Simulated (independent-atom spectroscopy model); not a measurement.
## Neutron scattering length density of SbPbClO₂

Material: SbPbClO₂, density 7.045 g/cm³ (from a cell in the Crystallography Open Database). Calculated from tabulated bound coherent scattering lengths (real part) and cross sections, with absorption scaled as 1/v; nuclear scattering only.

Wavelength 10 Å.

```
Scattering length density                                : 3.87 × 10⁻⁶ Å⁻²
Critical q                                               : 0.0139 Å⁻¹
Absorption coefficient                                   : 2.30 cm⁻¹
Incoherent coefficient                                   : 0.0568 cm⁻¹
N × coherent cross section (no crystal structure)        : 0.375 cm⁻¹
1/e length, absorption and incoherent                    : 4.25 mm
X-ray scattering length density at Cu Kα (rₑNΣf₁, Henke) : 49.1 × 10⁻⁶ Å⁻²
```
